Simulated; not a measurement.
# Stress against strain in BN

```xyz
2
Lattice="0.0000 1.8075 1.8075 1.8075 0.0000 1.8075 1.8075 1.8075 0.0000" Properties=species:S:1:pos:R:3 pbc="T T T"
B     0.0000    0.0000    0.0000
N     2.7113    2.7113    2.7113
```

Atom numbers follow the list: B1, N2.

The cell is COD entry 9008834, as deposited and not checked against the literature; nothing was relaxed.

Computed with DFT, PBE, all-electron LAPW, scalar-relativistic.

Sampling and basis: a Γ-centred 13×13×13 k mesh, Fermi–Dirac smearing of 0.03 eV, basis error target 1 meV/atom, no spin polarisation.

The strain is applied along the Cartesian axes of the cell as listed (γ is the engineering shear, twice εxy = εyz = εzx). Fractional coordinates are held (clamped ions).

σ is the change of stress from the unstrained cell, whose pressure is 3.03 GPa (positive in compression); in σ tension is positive, so slopes are stress–strain coefficients at that pressure.

Only quantities that a quadratic follows smoothly over the whole series are listed; rougher ones are left out.

```tsv
γ	σxy (GPa)
-0.0300	-14.03
-0.0200	-9.25
0.0000	0.00
0.0100	4.48
0.0200	8.88
0.0300	13.20
```

Q: Fit the series and read off the stiffness at zero strain.

A: Least-squares fits y = p0 + p1 x + p2 x² to the rows give σxy (GPa): p1 = 454, p2 = -460. So C44 (clamped ions) = 454 GPa.

Q: One run, at γ = -0.0100, is withheld. Predict its row.

A: The fits give -4.59; the run gave -4.57.

Cost: 7 timed runs behind this (inputs of 2 atoms) took 13 to 18 s of wall time each (median 16 s), on one thread of Intel Xeon Platinum 8488C (Sapphire Rapids), where recorded. Launch command of the longest: `dft run input.yaml --threads 1 --pin off --max-ram 3072MiB --backend cpu --events-out ev --progress --plain --runs-dir out`. Some hosts were shared with other jobs. The program was a development build.
